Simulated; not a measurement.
**ZrPbO3: the effect of Hubbard term**

Crystal: ZrPbO3.

```
CELL_PARAMETERS angstrom
4.20893 0.00000 0.00000
0.00000 4.20893 0.00000
0.00000 0.00000 4.20893
ATOMIC_POSITIONS crystal
Pb 0.50000 0.50000 0.50000
Zr 0.00000 0.00000 0.00000
O 0.00000 0.50000 0.00000
O 0.00000 0.00000 0.50000
O 0.50000 0.00000 0.00000
```

The cell is a database's computed one.

Alike in all runs:

| Item | Value |
| --- | --- |
| Program | unnamed code |
| Task | projected density of states |
| Functional | r2SCAN |
| Potentials or basis | built-in PAW |
| Cutoff | 500 eV (not typed: the program's choice for these potentials) |
| k mesh | 6 × 6 × 6 |
| Occupations | fermi-dirac, width 0.05 eV |
| Spin | no spin polarisation |
| Hubbard projectors | ortho-atomic (the default) |
| Double counting | fll (the default) |

```tsv
Hubbard term	gap on the mesh (eV)	pressure (GPa)
none	2.73	-5.6
Zr d U = 1 eV	2.72	-5.1
Zr d U = 2 eV	2.70	-4.7
Zr d U = 3 eV	2.68	-4.1
Zr d U = 4 eV	2.67	-3.6
Zr d U = 5 eV	2.65	-3.0
Zr d U = 6 eV	2.63	-2.4
Zr d U = 8 eV	?	?
```

**Question.** What does the run with Hubbard term Zr d U = 8 eV give?

**Answer.** gap on the mesh 2.60 eV; pressure -1.0 GPa.

Worked out: A straight line through the other rows of the gap on the mesh, of slope -0.0168 eV per eV, extrapolates to 2.60 eV, against the run's 2.60. A parabola through the other rows of the pressure, of slope 0.687 GPa per eV there, extrapolates to -1.1 GPa, against the run's -1.0.

Caveats: spin-orbit coupling is left out, which as a rule narrows the gap of such compounds by several tenths of an eV; the PAW data sets come from PBE, with cores solved anew for the run's functional, which leaves a small shift of forces and pressure; the density of states is complete only up to the lowest level of the last band computed.

A k mesh can miss the band edges.

Time and hardware: 8 timed runs behind this (inputs of 5 atoms) took 7.2 to 9.4 s of wall time each (median 8.6 s), on 2 threads of Arm Neoverse V1. Launch command: `dft run input.yaml --threads 2 --pin off --max-ram 5632MiB --backend cpu --events-out ev --progress --plain --runs-dir out`. The hosts were shared, and the program was a development build.
